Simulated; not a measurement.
Input and output of a single-point calculation on a 14-atom cell of Mg₂PbO₄ (Pbam) from a materials database (a PAW code, PBE0). The cell was relaxed beforehand with r2SCAN.

Input file:
```yaml
crystal:
  lattice:
    - [5.2135469739, 0.0, 0.0]
    - [0.0, 10.1580391852, 0.0]
    - [0.0, 0.0, 3.1631947463]
  atoms:
    - { symbol: Mg, position: [0.0206379438, 0.2846965103, 0.0] }
    - { symbol: Mg, position: [0.4793620562, 0.7846965103, 0.0] }
    - { symbol: Mg, position: [0.5206379438, 0.2153034897, 0.0] }
    - { symbol: Mg, position: [0.9793620562, 0.7153034897, 0.0] }
    - { symbol: Pb, position: [0.0, 0.0, 0.5] }
    - { symbol: Pb, position: [0.5, 0.5, 0.5] }
    - { symbol: O, position: [0.2284289625, 0.8218730918, 0.5] }
    - { symbol: O, position: [0.2131153533, 0.0975875692, 0.0] }
    - { symbol: O, position: [0.2868846467, 0.5975875692, 0.0] }
    - { symbol: O, position: [0.2715710375, 0.3218730918, 0.5] }
    - { symbol: O, position: [0.7284289625, 0.6781269082, 0.5] }
    - { symbol: O, position: [0.7131153533, 0.4024124308, 0.0] }
    - { symbol: O, position: [0.7868846467, 0.9024124308, 0.0] }
    - { symbol: O, position: [0.7715710375, 0.1781269082, 0.5] }
kpoints:
  mp_grid: { grid: [4, 2, 4] }
  band_path:
    path:
      - [0.0, 0.0, 0.0]
      - [0.5, 0.0, 0.0]
      - [0.5, 0.5, 0.0]
      - [0.0, 0.5, 0.0]
      - [0.0, 0.0, 0.5]
      - [0.5, 0.0, 0.5]
      - [0.5, 0.5, 0.5]
      - [0.0, 0.5, 0.5]
    npoints: 1
hamiltonian:
  xc: pbe0
scf:
  occupations: { method: fixed }
  n_extra_bands: 7
output:
  forces: true
  stress: true
  eigenvalues: true
```

It took 59 s on 1 × NVIDIA H100 80GB HBM3 with 2 threads of AMD EPYC 7R13 Processor (Zen 3) (shared host), load about 1.8 per core; peak host memory 3 GiB.

Abridged output:
```
Functional definition: PBE0
Crystal: 14 atoms, lattice volume = 167.521 Å³
Basis set: ecut = 420 eV, 3263 PW (Γ)
Bands: 65, of which v1, the nominal top of the filled ones, is band 58 counted from 1 (57 counted from 0)
Symmetry: 8 space group operations
Space group: Pbam (ITA 55)
k-points: 18 of 32
[warm-up without exact exchange]
SCF 1 stopped early in 5 iterations: F = -36053.281519 eV  dr2 = 9.65e-6
[exact exchange on]
Exchange kernel: α = 0.2500, full range, Wigner–Seitz truncation, v(0) = 10239.2155 eV·Å³, q-mesh 4×2×4
SCF 2 stopped early in 7 iterations: F = -36055.172076 eV  dr2 = 1.24e-5
hybrid outer 1: dexx = +6.917e-2 eV, tail = 2.85e-4 eV
SCF 3 converged in 5 iterations: F = -36055.171975 eV  dr2 = 5.72e-9
hybrid outer 2: dexx = +3.544e-6 eV, tail = 1.16e-7 eV, Δε = 3.56e-3 eV, ΔF = 1.00e-2 eV/Å
SCF 4 converged in 2 iterations: F = -36055.171976 eV  dr2 = 1.05e-9
hybrid outer 3: dexx = +1.669e-9 eV, tail = 2.40e-9 eV, Δε = 4.39e-5 eV, ΔF = 1.35e-4 eV/Å
Free energy (F): -36055.171976 eV
Fermi energy:    6.294231 eV
--- Forces (eV/Å), atoms counted from 1 ---
  atom   1  Mg      0.01140    -0.01041      0.00000
  atom   2  Mg    -0.01140    -0.01041      0.00000
  atom   3  Mg      0.01140      0.01041      0.00000
  atom   4  Mg    -0.01140      0.01041      0.00000
  atom   5  Pb      0.00000      0.00000      0.00000
  atom   6  Pb      0.00000      0.00000      0.00000
  atom   7  O     -0.12518      0.24603      0.00000
  atom   8  O     -0.25643    -0.22505      0.00000
  atom   9  O       0.25643    -0.22505      0.00000
  atom  10  O       0.12518      0.24603      0.00000
  atom  11  O     -0.12518    -0.24603      0.00000
  atom  12  O     -0.25643      0.22505      0.00000
  atom  13  O       0.25643      0.22505      0.00000
  atom  14  O       0.12518    -0.24603      0.00000
--- Stress (GPa, compression-positive) ---
       -1.653964       0.000000       0.000000
        0.000000      -2.081277       0.000000
        0.000000       0.000000      -1.625895
  P = ⅓ Tr σ = -1.7870 GPa (-17.870 kbar)
```

Levels at the listed points, from bands.tsv (eV from the Fermi energy, bands near the gap, counted from 0):
```tsv
# k_distance	band_53	band_54	band_55	band_56	band_57	band_58	band_59	band_60	band_61
# fermi_ev = 6.294231
# [0, 0, 0] at k_distance = 0.000000
# [0.5, 0, 0] at k_distance = 0.602583
# [0.5, 0.5, 0] at k_distance = 0.911854
# [0, 0.5, 0] at k_distance = 1.514437
# [0, 0, 0.5] at k_distance = 2.554647
# [0.5, 0, 0.5] at k_distance = 3.157229
# [0.5, 0.5, 0.5] at k_distance = 3.466501
# [0, 0.5, 0.5] at k_distance = 4.069084
# levels_relative_to = fermi_ev
0.000	-0.785	-0.624	-0.615	-0.380	-0.371	3.315	5.405	8.164	8.517
0.603	-1.160	-0.539	-0.539	-0.383	-0.383	4.778	4.778	8.216	8.216
0.912	-1.142	-0.753	-0.753	-0.531	-0.531	4.905	4.905	8.099	8.099
1.514	-1.005	-0.752	-0.752	-0.462	-0.462	4.383	4.383	8.647	8.647
2.555	-1.484	-1.011	-0.998	-0.949	0.000	5.349	6.408	8.800	9.516
3.157	-1.334	-1.274	-1.274	-0.620	-0.620	5.762	5.762	9.382	9.382
3.467	-1.382	-1.118	-1.118	-0.741	-0.741	5.845	5.845	9.464	9.464
4.069	-1.332	-1.097	-1.097	-0.591	-0.591	5.910	5.910	9.162	9.162
```
In order the rows are Γ, X, S, Y, Z, U, R, T.

The PBE0 gap is indirect, 3.32 eV (Z to Γ), below the direct gap of 3.69 eV at Γ. The mean pressure at these positions is -1.8 GPa, compression counted positive. The stress of a hybrid is loosely converged here. The largest force is 0.34 eV/Å.

Calculated for a static, non-magnetic cell.

Spin-orbit coupling is left out, which matters wherever the heavy atoms make up the band edges.

The meshes of the hybrids are coarse, so their gaps aren't converged to the digits shown.
